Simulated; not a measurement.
Runs of the program on LaC2. The structure is tetragonal, space group I4/mmm (No. 139). The conventional cell has a = 3.934 Å, b = 3.934 Å, c = 6.572 Å, α = 90.00°, β = 90.00°, γ = 90.00°. La (site symmetry 4/mmm) is surrounded by 10 C at 2.65 to 2.85 Å. C (site symmetry 4mm) is surrounded by 1 C at 1.27 Å.

```csv
task,level,spin,cell,k mesh,points for each segment of the path,atoms under strain,gap on the mesh (eV),pressure (GPa),relaxed volume (Å³/atom),largest force (eV/Å)
phonons,PBE,off,as given,7 × 7 × 7,-,-,none,-,-,-
band structure,PBEsol,"SOC, no magnetisation",as given,7 × 7 × 7,14,-,none,-1.1,-,1.27
band structure,LDA,"SOC, no magnetisation",as given,7 × 7 × 7,14,-,none,-3.8,-,0.76
relaxation of cell and atoms,RPBE,off,relaxed,10 × 10 × 10,-,-,-,0.0,17.55,-
band structure,RPBE,off,as given,10 × 10 × 10,14,-,none,4.7,-,1.53
elastic constants,PBE,off,as given,7 × 7 × 7,-,relaxed,none,0.8,-,-
band structure,BLYP,off,as given,10 × 10 × 10,14,-,none,(a),-,0.80
band structure,PBEsol,off,as given,10 × 10 × 10,14,-,none,-1.1,-,(b)
relaxation of cell and atoms,PBEsol,off,relaxed,10 × 10 × 10,-,-,none,0.0,16.48,-
band structure,revPBE,off,as given,10 × 10 × 10,14,-,none,4.1,-,1.47
relaxation of cell and atoms,revPBE,off,relaxed,10 × 10 × 10,-,-,-,0.0,17.43,-
elastic constants,LDA,off,as given,7 × 7 × 7,-,relaxed,none,-4.7,-,-
```

Alike in all rows: potentials or basis built-in PAW; cutoff (eV) 420; smearing fermi-dirac 0.05 eV.

Question: Fill in the values left out.

Answer: (a) 6.0; (b) 1.30.

Caveats: the PAW data sets come from PBE, with cores solved anew for the run's functional, which leaves a small shift of forces and pressure (some runs); forces of over 1 eV/Å show positions far from the minimum, so gaps and moduli don't describe the material at rest (some runs); spin-orbit coupling is left out, which moves the levels of the heavy elements (some runs); the plane-wave basis is chosen anew once the cell has moved, so the energies of steps on either side of that aren't comparable (some runs); elastic constants of metals need much finer meshes, so these are rough (some runs); the cell is more than 3 GPa from zero pressure, which shifts response properties (some runs).

A k mesh can miss the band edges, and rows without SOC leave out spin-orbit coupling on La.

A gap of «none» marks a metal or a gap under the smearing width.

Timing: 12 timed runs behind this took 1.5 to 34 s of wall time each (median 7 s), on 2 threads of AMD EPYC 9R45 (Zen 5) or Intel Xeon Platinum 8488C (Sapphire Rapids). For example: RPBE band structure (3 atoms), 1.5 s; BLYP band structure (3 atoms), 1.6 s; revPBE cell relaxation (3 atoms), 6.3 s; PBE phonon run, 9.6 s; PBEsol band structure with spin-orbit coupling (3 atoms), 10 s; PBE elastic-constant run (3 atoms), 34 s. Launch command: `dft run input.yaml --threads 2 --pin off --max-ram 5632MiB --backend cpu --events-out ev --progress --plain --runs-dir out`. This isn't a like-for-like benchmark. The hosts were shared, and the program was a development build.
